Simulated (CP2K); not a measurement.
## GeSe under changes of volume

One of the cells (22.567 Å³/atom); the others are scaled copies at fixed shape and fractional positions:

```
CELL_PARAMETERS angstrom
10.79000 0.00000 0.00000
0.00000 3.82000 0.00000
0.00000 0.00000 4.38000
ATOMIC_POSITIONS crystal
Se 0.14800 0.25000 0.50300
Se 0.64800 0.25000 0.99700
Se 0.35200 0.75000 0.00300
Se 0.85200 0.75000 0.49700
Ge 0.87900 0.25000 0.10600
Ge 0.37900 0.25000 0.39400
Ge 0.62100 0.75000 0.60600
Ge 0.12100 0.75000 0.89400
```

```yaml
Program: CP2K 2026.2
Functional: PBE
Potentials_or_basis: POTENTIAL_UZH Se GTH-PBE-q6, Ge GTH-PBE-q4; TZVP-MOLOPT-PBE-GTH basis
Density_cutoff: 6123 eV
k_mesh: 3 × 7 × 6
Occupations: fermi-dirac, width 0.05 eV
Spin: no spin polarisation
```

```csv
volume (Å³/atom),energy over the lowest point (meV/atom),pressure (GPa),gap on the mesh (eV),largest force (eV/Å)
21.213,?,?,?,?
21.664,47.34,7.0,0.53,0.560
22.115,30.01,5.4,0.58,0.435
22.567,17.00,3.9,0.63,0.329
23.018,7.90,2.6,0.67,0.240
23.469,2.34,1.4,0.71,0.178
23.921,0.00,0.3,0.75,0.176
```

What does the run at 21.213 Å³/atom give?

Energy over the lowest point 69.44 meV/atom; pressure 8.7 GPa; gap on the mesh 0.48 eV; largest force 0.727 eV/Å.

Worked out: A Birch-Murnaghan fit of order 3 (a polynomial in V^(-2/3)) to the other rows has its minimum at 24.05 Å³/atom, just outside them, with B0 = V·E''(V) = 54 GPa and B' = 4.2 at fixed shape and positions, which overstates the stiffness. It gives 69.42 meV/atom at 21.213 Å³/atom, against the run's 69.44, and -dE/dV = 8.8 GPa, against 8.7. A straight line through the other rows of the gap, of slope 2.21 eV per unit of ln V, extrapolates to 0.49 eV, against the run's 0.48.

Energies are extrapolated to zero smearing.

Caveats: an odd mesh through Γ misses points on the zone boundary, where band edges often lie; the basis of atomic orbitals isn't converged, which shifts pressures, moduli and gaps. Spin-orbit coupling on Ge, Se is left out.

Cost: 7 timed runs behind this (PBE single point; inputs of 8 atoms) needed 23 to 28 s of wall time each (median 25 s), on 3 MPI ranks of Arm Neoverse N1. Launch command: `OMP_NUM_THREADS=1 mpirun -n 3 cp2k.psmp -i gese_eos.inp -o gese_eos.out`. The hosts were shared with other jobs, which can slow a run.
